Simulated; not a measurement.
## Point defect: S vacancy in Zn₂SeS

Method: DFT PBE, scalar-relativistic, plane waves, PAW. Settings: 420 eV cutoff, 4×4×4 k-mesh, Gaussian smearing of 0.01 eV, collinear spin in charge +1 alone.

Host crystal, relaxed:

```yaml
crystal:
  lattice:
    - [3.95028, 0.00000, 0.00000]
    - [0.00000, 3.95028, 0.00000]
    - [0.00000, 0.00000, 5.58667]
  atoms:
    - { symbol: Zn, position: [0.50000, 0.00000, 0.76307] }
    - { symbol: Zn, position: [0.00000, 0.50000, 0.23693] }
    - { symbol: Se, position: [0.00000, 0.00000, 0.50000] }
    - { symbol: S, position: [0.50000, 0.50000, 0.00000] }
```

Supercell of 16 atoms, rows in host cell vectors: 0 -2 0; 2 0 0; -1 1 1. Atoms relax at the host's cell, keeping the symmetry that the supercell leaves at the site. The cell is small, so energies carry finite-size errors of tenths of an eV. The host's Kohn–Sham gap is 1.48 eV. Atoms are taken from and returned to the elements' standard states. Charged cells are corrected for image charges with the computed static dielectric tensor (mean 10.1) and aligned with the host's potential at far atoms (alignment terms reach 1.54 eV; the program doubts the alignment in some charges, where it is up to 1.54 eV). No band-filling term is added, and the Fermi level counts from the host's valence band top.

Starting moments were lost in some runs.

Defect: S vacancy at (0.500, 0.500, 0.000) of the host cell.

Task: What is the formation energy of the neutral defect?

Result: 3.78 eV.

Task: Does the neutral defect carry a moment, and how do its surroundings relax?

Result: The neutral run had no spin polarisation, so a moment wasn't tested. The nearest neighbours before are 4 Zn at 2.38 Å; after relaxation the atoms near the site are 4 Zn at 2.28 Å; the largest move is 0.11 Å.

Task: Charges +2, +1, 0 were computed. Which is stable where in the gap?

Result: Among the charges computed the stable one is +2 at the valence band top, changing to +1 at 0.79 eV, changing to 0 at 1.07 eV. In charge +1 the cell has partly filled bands: a level of the defect may be part filled, the carrier may sit in the host's bands, or levels may cross between the k points, so transitions that involve it are doubtful. Without the alignment that the program doubts, the level (+2/+1) would lie at -0.02 eV, outside the gap, so these runs don't decide whether the defect changes charge there. Levels between neighbouring charges: (+2/+1) 0.79 eV, (+1/0) 1.07 eV.

Cost: 4 runs of about 10 core-minutes in all, on Intel Xeon Platinum 8488C (Sapphire Rapids) (shared hosts).